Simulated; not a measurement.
**AlH3O3: a single-point run**

The task is a single point on AlH3O3 that gives the gradients at the nuclei.

Method: DFT, PBE, plane-wave PAW, default files, scalar-relativistic.

### 1 The system as given

The structure is orthorhombic, space group P2_12_12_1 (No. 19). The conventional cell has a = 5.078 Å, b = 5.136 Å, c = 7.251 Å, α = 90.00°, β = 90.00°, γ = 90.00°. Al (site symmetry 1) is surrounded by 6 O at 1.91 to 1.98 Å. H (site symmetry 1) has 1 O at 1.00 Å as nearest neighbours. O (site symmetry 1) has 1 H at 1.00 Å as nearest neighbours.

Coordinates:

```cif
data_structure
_symmetry_space_group_name_H-M 'P2_12_12_1'
_symmetry_Int_Tables_number 19
_cell_length_a 5.0780
_cell_length_b 5.1357
_cell_length_c 7.2506
_cell_angle_alpha 90.000
_cell_angle_beta 90.000
_cell_angle_gamma 90.000
_cell_volume 189.09
loop_
_atom_site_label
_atom_site_type_symbol
_atom_site_symmetry_multiplicity
_atom_site_Wyckoff_symbol
_atom_site_fract_x
_atom_site_fract_y
_atom_site_fract_z
_atom_site_occupancy
Al1 Al 4 a 0.24784 0.00003 0.49966 1
H1 H 4 a 0.02964 0.20493 0.75298 1
H2 H 4 a 0.08189 0.33284 0.29513 1
H3 H 4 a 0.21613 0.46099 0.02069 1
O1 O 4 a 0.07392 0.31995 0.43302 1
O2 O 4 a 0.08761 0.32366 0.06041 1
O3 O 4 a 0.12926 0.03797 0.75014 1
```

### 2 Running it

input.yaml reads:

```yaml
crystal:
  lattice:
    - [5.078031, 0.0, 0.0]
    - [0.0, 5.135686, 0.0]
    - [0.0, 0.0, 7.250552]
  atoms:
    - { symbol: Al, position: [0.247839, 3.2e-05, 0.49966] }
    - { symbol: Al, position: [0.252161, 0.999968, 0.99966] }
    - { symbol: Al, position: [0.747839, 0.499968, 0.50034] }
    - { symbol: Al, position: [0.752161, 0.500032, 0.00034] }
    - { symbol: H, position: [0.029635, 0.204931, 0.752978] }
    - { symbol: H, position: [0.081891, 0.332843, 0.295135] }
    - { symbol: H, position: [0.216126, 0.460991, 0.020693] }
    - { symbol: H, position: [0.283874, 0.539009, 0.520693] }
    - { symbol: H, position: [0.418109, 0.667157, 0.795135] }
    - { symbol: H, position: [0.470365, 0.795069, 0.252978] }
    - { symbol: H, position: [0.529635, 0.295069, 0.247022] }
    - { symbol: H, position: [0.581891, 0.167157, 0.704865] }
    - { symbol: H, position: [0.716126, 0.039009, 0.979307] }
    - { symbol: H, position: [0.783874, 0.960991, 0.479307] }
    - { symbol: H, position: [0.918109, 0.832843, 0.204865] }
    - { symbol: H, position: [0.970365, 0.704931, 0.747022] }
    - { symbol: O, position: [0.073916, 0.319955, 0.433018] }
    - { symbol: O, position: [0.08761, 0.323664, 0.060409] }
    - { symbol: O, position: [0.129265, 0.037967, 0.75014] }
    - { symbol: O, position: [0.370735, 0.962033, 0.25014] }
    - { symbol: O, position: [0.41239, 0.676336, 0.560409] }
    - { symbol: O, position: [0.426084, 0.680045, 0.933018] }
    - { symbol: O, position: [0.573916, 0.180045, 0.566982] }
    - { symbol: O, position: [0.58761, 0.176336, 0.939591] }
    - { symbol: O, position: [0.629265, 0.462033, 0.24986] }
    - { symbol: O, position: [0.870735, 0.537967, 0.74986] }
    - { symbol: O, position: [0.91239, 0.823664, 0.439591] }
    - { symbol: O, position: [0.926084, 0.819955, 0.066982] }
kpoints:
  mp_grid: { grid: [1, 1, 1] }
scf:
  occupations: { method: fermi_dirac, width: 0.02 }
  max_iter: 50
hamiltonian:
  xc: pbe
  pseudopotentials: { kind: paw }
output:
  forces: true
  stress: true
  populations: true
  efg:
    quadrupole_moments_barn: { Al: 0.1466, H: 0.00285783, O: -0.02558 }
    contact_densities: true
```

On the command line:

```sh
$ dft run input.yaml --threads 1 --pin off --max-ram 2560MiB --backend cpu --events-out ev --progress --plain --runs-dir out
```

Q: Will this input give a usable result? If not, why, and what should change?

The run converged and reported no error. That alone doesn't make the input a sound one.

In the input, kpoints.mp_grid.grid is [1, 1, 1]. Band dispersion is ignored when only one k-point is used.

The test: set kpoints.mp_grid.grid to [5, 5, 4].

Of two timed runs behind this (inputs of 28 atoms), the shorter took 2.7 s of wall time and the longer 34 s, on one thread of Intel Xeon Platinum 8488C (Sapphire Rapids). The hosts were shared with other jobs. The program was a development build.
